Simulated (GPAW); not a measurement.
Runs of GPAW 26.7.0 on TiPt3. The structure is cubic, space group Pm-3m (No. 221). The conventional cell has a = 3.897 Å, b = 3.897 Å, c = 3.897 Å, α = 90.00°, β = 90.00°, γ = 90.00°. Pt (site symmetry 4/mmm) is surrounded by 8 Pt at 2.76 Å and 4 Ti at 2.76 Å. Around Ti (site symmetry m-3m) lie 12 Pt at 2.76 Å. 

| task | level | potentials or basis | cell | optimizer | fmax | max steps | convergence | gap on the mesh (eV) | pressure (GPa) | relaxed volume (Å³/atom) |
| --- | --- | --- | --- | --- | --- | --- | --- | --- | --- | --- |
| relaxation of cell and atoms | PBEsol+D3(BJ) | PAW data sets generated in the run's folder for this functional, pw | relaxed | BFGS | 0.02 eV/Å | 60 | density=1e-05 forces=0.0001 | none | 0.0 | 14.37 |
| relaxation of cell and atoms | PBEsol+D4 | PAW data sets generated in the run's folder for this functional, pw | relaxed | BFGS | 0.02 eV/Å | 60 | density=1e-05 forces=0.0001 | none | 0.1 | 14.61 |
| single point | PBEsol | PAW data sets generated in the run's folder for this functional, pw | as given | - | - | - | - | none | (a) | - |
| relaxation of cell and atoms | PBEsol+D3(BJ)+ATM | PAW data sets generated in the run's folder for this functional, pw | relaxed | BFGS | 0.02 eV/Å | 60 | density=1e-05 forces=0.0001 | none | 0.1 | (b) |
| relaxation of cell and atoms | PBEsol | PAW data sets generated in the run's folder for this functional, pw | relaxed | BFGS | 0.02 eV/Å | 60 | density=1e-05 forces=0.0001 | none | 0.0 | 14.82 |
| relaxation of cell and atoms | PBEsol+D3 | PAW data sets generated in the run's folder for this functional, pw | relaxed | BFGS | 0.02 eV/Å | 60 | density=1e-05 forces=0.0001 | none | 0.0 | 14.38 |

Alike in all rows: no spin polarisation; k mesh 7 × 7 × 7; cutoff (eV) 600; smearing fermi-dirac 0.05 eV.

Fill in the values left out.

(a) 0.4; (b) 14.50.

Caveats: the real-space grid changes only in steps as the cell moves (some runs); pairwise dispersion overbinds metals, which lowers pressure and volume (some runs).

A k mesh can miss the band edges, and the runs leave out spin-orbit coupling on Pt.

A gap of «none» marks a metal or a gap under the smearing width.

Not every run made on this cell is shown here.

Timing: 6 timed runs behind this (inputs of 4 atoms) took 67 s to 2.8 min of wall time each (median 2.4 min), on one thread of AMD EPYC 7R43 (Zen 3) or Intel Xeon Platinum 8259CL (Skylake/Cascade Lake). Of these: PBEsol single point, 67 s; PBEsol cell relaxation, 2.2 min; PBEsol+D4 cell relaxation, 2.3 min; PBEsol+D3(BJ) cell relaxation, 2.7 min; PBEsol+D3 cell relaxation, 2.8 min. The times give a sense of scale, and aren't a controlled comparison. The hosts were shared with other jobs, which can slow a run.
